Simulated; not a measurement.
**Find the missing element**

Cell vectors (Å):

```
3.9350 0.0000 0.0000
0.0000 3.9350 0.0000
0.0000 0.0000 3.9350
```

```json
{"atom": "Ti", "a": "0.5000", "b": "0.5000", "c": "0.5000"}
{"atom": "X", "a": "0.0000", "b": "0.0000", "c": "0.0000"}
{"atom": "O", "a": "0.0000", "b": "0.5000", "c": "0.5000"}
{"atom": "O", "a": "0.5000", "b": "0.0000", "c": "0.5000"}
{"atom": "O", "a": "0.5000", "b": "0.5000", "c": "0.0000"}
```

Method: r²SCAN, all-electron LAPW, scalar-relativistic. k mesh 6×6×6, strains of ±0.008, fixed occupations.

Elastic constants of a crystal by Kohn-Sham DFT: slopes of the stress over finite engineering strains of the given cell, Voigt indices, Cartesian axes as in the cell vectors.

```tsv
index	elastic (GPa)
11	319.6
12	129
44	109
```

**Question.** All X atoms are one element. Which one was computed?

**Answer.** Pb; the crystal is TiPbO$_{3}$ (Pm-3m).

Known limits: cubic perovskites of this kind tilt or polarise below some temperature, which these cells can't show; no spin-orbit coupling on heavy atoms.

The r2SCAN elastic-constant run behind this (5 atoms in its input) needed 5 min on 2 threads of Arm Neoverse V1, with a peak memory of 1 GiB. Command: `dft run input.yaml --threads 2 --pin off --max-ram 6144MiB --backend cpu --events-out ev --progress --plain --runs-dir out`. The host was shared, so the time is rough. The program was a development build.
